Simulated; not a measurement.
ReSe2 (P-1) from a database structure, relaxed with r2SCAN+rVV10. The symmetry is P-1 (No. 2, triclinic); conventional cell a = 6.607 Å, b = 6.730 Å, c = 6.810 Å, α = 91.8°, β = 104.8°, γ = 118.9°, 21.01 Å³ an atom. Around Re lie 6 Se at 2.43–2.64 Å and 2 Re at 2.84–2.87 Å; around Re lie 6 Se at 2.47–2.60 Å and 3 Re at 2.73–2.87 Å; around Se lie 3 Re at 2.47 Å; around Se lie 3 Re at 2.43–2.54 Å; around Se lie 3 Re at 2.49–2.64 Å; around Se lie 3 Re at 2.58–2.60 Å.

```cif
data_structure
_symmetry_space_group_name_H-M 'P 1'
_symmetry_Int_Tables_number 1
_cell_length_a 6.6068
_cell_length_b 6.7304
_cell_length_c 6.8105
_cell_angle_alpha 91.804
_cell_angle_beta 104.777
_cell_angle_gamma 118.869
_cell_volume 252.12
loop_
_atom_site_label
_atom_site_type_symbol
_atom_site_fract_x
_atom_site_fract_y
_atom_site_fract_z
_atom_site_occupancy
Re1 Re 0.06463 0.31570 0.49193 1
Re2 Re 0.93537 0.68430 0.50807 1
Re3 Re 0.48723 0.29148 0.49716 1
Re4 Re 0.51277 0.70852 0.50284 1
Se1 Se 0.24925 0.38258 0.21014 1
Se2 Se 0.75075 0.61742 0.78986 1
Se3 Se 0.72229 0.34014 0.24319 1
Se4 Se 0.27771 0.65986 0.75681 1
Se5 Se 0.22545 0.10891 0.72044 1
Se6 Se 0.77455 0.89109 0.27956 1
Se7 Se 0.75383 0.13554 0.69380 1
Se8 Se 0.24617 0.86446 0.30620 1
```

The questions ask for values computed with an electronic-structure code on this geometry. Spin-unpolarised throughout; all numbers are computed.

Given (6×4×4 mesh): PBE gives an indirect gap of 1.08 eV, from Γ–T (0.40 of the way from Γ) to Y; the least direct gap is 1.11 eV at Γ–T (0.40 of the way from Γ).

Q: What does LDA give for the gap (6×4×4 mesh)?

A: LDA gives an indirect gap of 1.05 eV, from Γ–T (0.40 of the way from Γ) to Y; the least direct gap is 1.07 eV at Γ–T (0.40 of the way from Γ). A second conduction valley, at Γ–T (0.40 of the way from Γ), lies only 20 meV higher, so their order isn't settled. The gap differs by -0.03 eV from PBE's.

Q: What does HSE06 give for the gap (4×4×2 mesh)?

A: The HSE06 gap is indirect, 1.63 eV (Γ–T (0.40 of the way from Γ) to Y), below the direct gap of 1.69 eV at Γ–T (0.40 of the way from Γ). The gap differs by +0.55 eV from PBE's.

Q: What does PBE0 give for the gap (4×4×2 mesh)?

A: PBE0 gives an indirect gap of 2.28 eV, from Γ–T (0.40 of the way from Γ) to Y; the least direct gap is 2.33 eV at Γ–T (0.40 of the way from Γ). The gap differs by +1.20 eV from PBE's.

Spin-orbit coupling is left out, which matters wherever the heavy atoms make up the band edges.

Where an edge lies off the special points, it is a point of the mesh or the k point where a search put PBE's edge or least direct gap, reused for the other functionals, whose own edges may lie a little apart; PBE's own value is read along its path and can be a few hundredths of an eV high.

The meshes of the hybrids are coarse, so their gaps aren't converged to the digits shown.

Set aside, since their points miss a band edge that the other levels read or their mesh is too coarse: LC-ωPBE.

Timing: 6 timed runs behind this (inputs of 12 atoms) took 30 s to 8.9 min of wall time each (median 3.3 min), on 4 threads of Arm Neoverse V1. Of these: LDA single point, 30 s; PBE band structure, 38 s; r2SCAN+rVV10 relaxation, 4.7 min; PBE0 single point, 8.9 min; HSE06 single point, 8.9 min. Launch command: `dft run input.yaml --threads 4 --pin off --max-ram 7372MiB --backend cpu --events-out ev --progress --plain --runs-dir out`. The times give a sense of scale, and aren't a controlled comparison. The hosts were shared with other jobs. The program was a development build.
